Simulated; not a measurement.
## BaSrO$_{2}$: from a migration barrier to a jump rate

Level of theory: DFT PBEsol, scalar-relativistic, plane waves, PAW. The runs took a 420 eV cutoff, a Γ-centred 4×4×4 mesh and Gaussian smearing (0.05 eV). No spin polarisation.

In a supercell of 16 sites an atom of Ba jumps into a neighbouring Ba vacancy, a = 3.77 Å from site to site in the perfect crystal, with a cell charge of -2 (uniform background, no finite-size correction). The half-way point, relaxed in its symmetry, lies 1.249 eV above the relaxed vacancy. Take it as the barrier; the order of the saddle wasn't checked, and the cell is small.

Q: With an assumed attempt frequency of 10¹³ s⁻¹, how often does the jump happen, and how fast does the vacancy diffuse?

A: Transition-state theory gives Γ = ν exp(−E/k_BT), and one such jump direction contributes Γa²/6 to the vacancy's diffusion coefficient averaged over directions:

```csv
T (K),E/k_BT,Γ (1/s),Γa²/6 (cm²/s)
300,48.3,1.0 × 10^-8,2.4 × 10^-24
600,24.2,3.2 × 10^2,7.6 × 10^-14
1000,14.5,5.1 × 10^6,1.2 × 10^-9
1500,9.7,6.4 × 10^8,1.5 × 10^-7
```

The rate reaches one jump a second at T = E/(k_B ln 10¹³) = 484 K. The number of equivalent jumps multiplies D if they link up through the crystal; a hop between two sites alone gives no long-range diffusion, which then waits on a higher barrier. In either case the atoms' own diffusion carries the vacancy concentration and a correlation factor besides. Rows above the melting point are formal, and so are rows where E/k_BT falls under about 3, since the theory needs rare jumps.

Q: How much does an error of 0.1 eV in the barrier matter?

A: It multiplies the rate by exp(0.1 eV/k_BT): 48 at 300 K and 3.2 at 1000 K, more than the usual doubt about ν at low temperature.

Wall-clock times, where recorded: PBEsol cell relaxation (4 atoms), 10 s; PBEsol relaxation (2 runs, 15 atoms), 22 to 44 s each. They ran on 4 threads (processor not recorded). Launch command: `dft run input.yaml --threads 4 --pin off --max-ram 9216MiB --backend cpu --events-out ev --progress --plain --runs-dir out`. The times give a sense of scale, and aren't a controlled comparison. The program was a development build.
